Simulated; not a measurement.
A 3-atom cell of K₂Te started from a crystallographic database, relaxed with r2SCAN. It is cubic, Fm-3m (No. 225); conventional cell a = 8.182 Å, 45.64 Å³ an atom. K has 4 Te at 3.54 Å; Te has 8 K at 3.54 Å.

The axes x, y and z are those of this cell:
```xyz
3
Lattice="0.0000 4.0909 4.0909 4.0909 0.0000 4.0909 4.0909 4.0909 0.0000" Properties=species:S:1:pos:R:3 pbc="T T T"
K     2.0454    2.0454    2.0454
K     6.1363    6.1363    6.1363
Te    0.0000    0.0000    0.0000
```

Unstrained: The PBE gap is indirect, 2.183 eV (L to Γ), below the direct gap of 2.235 eV at Γ. r2SCAN gives an indirect gap of 2.591 eV, from L to Γ; the least direct gap is 2.645 eV at Γ. The HSE06 gap is indirect, 2.935 eV (L to Γ), below the direct gap of 2.981 eV at Γ. Meshes: PBE 6×6×6, r2SCAN 6×6×6, HSE06 4×4×4. Strains are changes of length per length. After each strain the atoms were relaxed again with r2SCAN within the symmetry that the strain leaves, so tilts or polar shifts that break it weren't tested; points keep the names that they have in the unstrained zone. Calculated for a static, non-magnetic cell.

Problem. Estimate what isotropic -5.6 % on every length does to the gap.

Solution. PBE: the gap goes from 2.183 to 2.579 eV (+0.396 eV); the edges move from L → Γ to X → Γ. r2SCAN: the gap goes from 2.591 to 2.994 eV (+0.403 eV); the edges go from L → Γ to (0, 0.438, -0.438) → Γ. HSE06: the gap goes from 2.935 to 3.387 eV (+0.452 eV); the edges move from L → Γ to U → Γ. The r2SCAN energy rises by 70.1 meV an atom.

Problem. Apply uniaxial +2.78 % along y, other directions held. How far does the gap move, against the unstrained cell?

Solution. PBE: the gap goes from 2.183 to 2.092 eV (-0.091 eV); the edges go from L → Γ to (0.271, 0, -0.281) → Γ. r2SCAN: the gap goes from 2.591 to 2.500 eV (-0.091 eV). HSE06: the gap goes from 2.935 to 2.837 eV (-0.098 eV). The r2SCAN energy rises by 2.6 meV an atom.

No spin-orbit coupling is included; it can move band edges with weight on the heavy atoms by tenths of an eV.

Where an edge lies off the special points, it is a point of the mesh or the k point where a search put PBE's edge or least direct gap, reused for the other functionals, whose own edges may lie a little apart.

Coordinates of k points refer to the reciprocal vectors of the primitive cell of the runs.

The meshes of the hybrids are coarse, so their gaps aren't converged to the digits shown.

Run times: 12 timed runs behind this (inputs of 3 atoms) needed 2.2 to 87 s of wall time each (median 7 s), on 2 to 4 threads of Arm Neoverse N1 or Intel Xeon Platinum 8488C (Sapphire Rapids). Of these: PBE single point (2 runs), 2.2 to 3.4 s each on 4 threads; PBE band structure, 3.2 s on 2 threads; r2SCAN single point (3 runs), 3.5 to 8.8 s each on 2 to 4 threads; PBE relaxation, 5.1 s on 2 threads; r2SCAN relaxation, 13 s on 2 threads; HSE06 single point (3 runs), 57 to 87 s each on 2 to 4 threads. Launch command of the longest: `dft run input.yaml --threads 4 --pin off --max-ram 3686MiB --backend cpu --events-out ev --progress --plain --runs-dir out`. This isn't a like-for-like benchmark. The hosts were shared, and the program was a development build.
